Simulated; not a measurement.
**HfC: from pressures at one cell to lattice constants**

Space group Fm-3m (No. 225). a = 4.650 Å, b = 4.650 Å, c = 4.650 Å, α = 90.00°, β = 90.00°, γ = 90.00°
| atom | site | symmetry | x | y | z |
| --- | --- | --- | --- | --- | --- |
| Hf | 4b | m-3m | 0.5000 | 0.0000 | 0.0000 |
| C | 4a | m-3m | 0.0000 | 0.0000 | 0.0000 |

The runs use the primitive cell with vectors (0.000, 2.325, 2.325), (2.325, 0.000, 2.325), (2.325, 2.325, 0.000) Å, to which the k mesh refers.

The cell is COD entry 1539502, as deposited and not checked against the literature; nothing was relaxed.

Spin–orbit coupling is left out, though it moves levels of the heavy atoms by tenths of an eV or more.

All-electron LAPW, scalar-relativistic.

The runs use a Γ-centred 15×15×15 k mesh, Fermi–Dirac smearing of 0.05 eV, basis error target 1 meV/atom, no spin polarisation.

With PBE, a Birch–Murnaghan fit over five volumes gives V0 = 12.58 Å³/atom, B0 = 233.3 GPa and B0′ = 3.95. At the listed cell (12.57 Å³/atom) the functionals give these pressures:

```json
{"functional": "PBE", "P (GPa)": "0.25"}
{"functional": "LDA", "P (GPa)": "-11.82"}
{"functional": "PBEsol", "P (GPa)": "-6.51"}
{"functional": "r²SCAN", "P (GPa)": "-1.41"}
```

(1) Taking the stiffness at this cell, B = B0 + B0′P = 234.3 GPa, to hold for all functionals, estimate each one's zero-pressure volume for this shape.

(2) A second PBEsol run at V/V(cell) = 1.04 gives -14.54 GPa. Use both PBEsol points to improve its estimate.

## Answers

(1) Murnaghan's form from the cell, V0 = V (1 − B0′P/B)^(−1/B0′), gives LDA 12.00, PBEsol 12.24, r²SCAN 12.49 Å³/atom, against 12.58 for PBE; in length, LDA -1.6 %, PBEsol -0.9 %, r²SCAN -0.2 % from PBE. Each functional's own stiffness differs, by 20 to 30 % at times, and the shifts of volume are uncertain by as much.

(2) The mean modulus over that step is −ΔP/Δln V = 205 GPa. A Murnaghan curve with the same B0′ through both points has B0 = 247 GPa and V0 = 12.22 Å³/atom, which confirms the first estimate of 12.24.

Run times: 13 timed runs behind this (inputs of 2 atoms) took 9.1 to 37 s of wall time each (median 14 s), on one thread of AMD EPYC 9R45 (Zen 5) or Arm Neoverse V1 (where recorded). Launch command of the longest: `dft run input.yaml --threads 1 --pin off --max-ram 3072MiB --backend cpu --events-out ev --progress --plain --runs-dir out`. Some hosts were shared with other jobs. The program was a development build.
